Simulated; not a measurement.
InRh under changes of volume

One of the cells (16.323 Å³/atom); the others are scaled copies at fixed shape and fractional positions:

```
In Rh
1.0
     3.19600    0.00000    0.00000
     0.00000    3.19600    0.00000
     0.00000    0.00000    3.19600
In Rh
1 1
Direct
  0.50000 0.50000 0.50000
  0.00000 0.00000 0.00000
```

- Program: an electronic-structure code
- Functional: PBE
- Potentials or basis: all-electron LAPW, scalar-relativistic
- Cutoff: 282 eV (chosen from the basis error)
- Basis error allowed: 0.0005 eV/atom
- k mesh: 8 × 8 × 8
- Occupations: fermi-dirac, width 0.05 eV
- Spin: no spin polarisation

```tsv
volume (Å³/atom)	energy over the lowest point (meV/atom)	pressure (GPa)
15.343	88.23	19.4
15.670	53.74	14.6
15.996	?	?
16.323	11.93	6.3
16.649	2.65	2.9
16.976	0.00	-0.2
17.302	3.22	-2.9
```

**Question.** What does the run at 15.996 Å³/atom give?

**Answer.** Energy over the lowest point 28.65 meV/atom; pressure 10.2 GPa.

Worked out: A Birch-Murnaghan fit of order 3 (a polynomial in V^(-2/3)) to the other rows has its minimum at 16.95 Å³/atom with B0 = V·E''(V) = 152 GPa and B' = 5.0. It gives 28.69 meV/atom at 15.996 Å³/atom, against the run's 28.65, and -dE/dV = 10.2 GPa, against 10.2.

Energies are extrapolated to zero smearing.

Cost: 7 timed runs behind this (PBE single point; inputs of 2 atoms) needed 11 s of wall time each, on one thread of Arm Neoverse V2. Launch command: `dft run input.yaml --threads 1 --pin off --max-ram 3072MiB --backend cpu --events-out ev --progress --plain --runs-dir out`. The hosts were shared with other jobs. The program was a development build.
